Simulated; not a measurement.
## Ni: predicting SCF behaviour

The cell (1 atom) is Ni as a measured crystal structure (space group Fm-3m). Source: COD entry 2100658, which need not be the ambient phase.

```
Ni
1.0
     0.00000    1.76587    1.76587
     1.76587    0.00000    1.76587
     1.76587    1.76587    0.00000
Ni
1
Direct
  0.00000 0.00000 0.00000
```

Atoms are numbered from 1 in the order listed.

The calculation used DFT, r2SCAN, PAW, plane waves, scalar-relativistic.

- Plane-wave cutoff: 500 eV
- k-point mesh: 14×14×14 (Γ-centred)
- Occupations: Fermi–Dirac smearing, 0.1 eV
- Valence electrons: 18
- Spin: collinear, starting moments Ni1 2.00 μB

Site moments are integrals over atomic spheres and don't add up to the total.

The starting density is a sum of atomic densities. β is the mixing step of the charge; the magnetisation has a step of its own, which the program sets unless it is named.

r2SCAN tends to overstate moments and magnetic energies in itinerant metals. With one magnetic atom in the cell its copies can only be parallel; orders in a larger cell may lie lower. Only one magnetic start was run, with no search, so the state need not be the lowest.

Default run: converged in 15 iterations, spin-polarised, site moments Ni1 0.83 μB, total 0.76 μB per cell, no gap on the k-mesh. The search for lower states is off, and runs that name a mixer don't switch to direct minimisation.

(1) Change to Anderson, β 0.8, history 12, no preconditioner (limit 60 iterations). Does it converge, and to what?

(2) Change to 1 band beyond the filled ones (limit 60 iterations). Does it converge, and to what?

(3) Outcome with linear mixing, β 0.3, no preconditioner (limit 60 iterations)?

(4) What happens with iteration limit 8?

(5) What happens with tetrahedron occupations (limit 60 iterations)?

(6) Rank these settings by the iterations they needed, fewest first.
A. Anderson, β 0.8, history 12, no preconditioner
B. linear mixing, β 0.3, no preconditioner
C. linear mixing, β 0.2, no preconditioner

## Answers

(1) Converged in 15 iterations: the same free energy.

(2) Converged in 15 iterations: the same free energy.

(3) Converged in 37 iterations: the same free energy.

(4) Not converged after 8 iterations. The run is cut off after 8 iterations, too early to settle (residual 1.0e+00 eV at the start, 1.1e-05 eV at the end).

(5) Converged in 14 iterations: free energy shifted by +21.5 meV/atom, zero-width estimate shifted by +0.8 meV/atom, pressure -9.2 GPa against -8.7.

(6) A (15), B (37), C (56).

Timing: 7 timed runs behind this (1 unconverged or failed) lasted 2.7 to 12 s of wall time each (median 4.9 s), on 2 threads of Arm Neoverse V1. Launch command: `dft run input.yaml --threads 2 --pin off --max-ram 5120MiB --backend cpu --events-out ev --progress --plain --runs-dir out`. The hosts were shared, and the program was a development build.
